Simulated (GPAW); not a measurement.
CuS in GPAW: convergence with density grid spacing (A)

Crystal: CuS.

```
CELL_PARAMETERS angstrom
0.00000 2.43990 2.43990
2.43990 0.00000 2.43990
2.43990 2.43990 0.00000
ATOMIC_POSITIONS crystal
Cu 0.00000 0.00000 0.00000
S 0.50000 0.50000 0.50000
```

Measurements of this composition are mostly on another form, of space group No. 194.

```yaml
Program: GPAW 26.7.0
Task: convergence study
Functional: PBEsol
Potentials_or_basis: PAW data sets generated in the run's folder for this functional
Cutoff: 600 eV
Basis: pw
Grid_spacing: 0.24 Å
k_mesh: 9 × 9 × 9
Occupations: fermi-dirac, width 0.05 eV
Spin: no spin polarisation
```

These are the settings of the first run; the series varies density grid spacing (A), with any setting tied to it.

Hardware: 1 thread of Arm Neoverse V1, on a shared host.

| density grid spacing (A) | energy less the tightest run, at zero smearing (meV/atom) | pressure (GPa) | SCF cycles | CPU time (s) | peak memory (GiB) |
| --- | --- | --- | --- | --- | --- |
| 0.24 | 0.49 | -4.37 | 10 | 13 | 0.14 |
| 0.2 | -0.13 | -4.32 | 10 | 18 | 0.15 |
| 0.17 | -0.05 | -4.33 | 10 | 23 | 0.15 |
| 0.15 | -0.03 | -4.33 | 10 | 25 | 0.15 |
| 0.13 | -0.02 | -4.33 | 10 | 33 | 0.17 |
| 0.11 | -0.01 | -4.33 | 10 | 35 | 0.19 |
| 0.09 | 0.00 | -4.33 | 10 | 78 | 0.26 |

Against the tightest run, the energy stays within 1 meV/atom from 0.24 on; the pressure stays within 0.1 GPa from 0.24 on. The tightest run that finished is the yardstick and may itself not be fully converged.

Caveat, for the tightest run too: with these Cu and Au data sets, volumes or pressures lay over 1.5 % or 2 GPa off other programs in two to four cells of ten; the run has no spin polarisation.
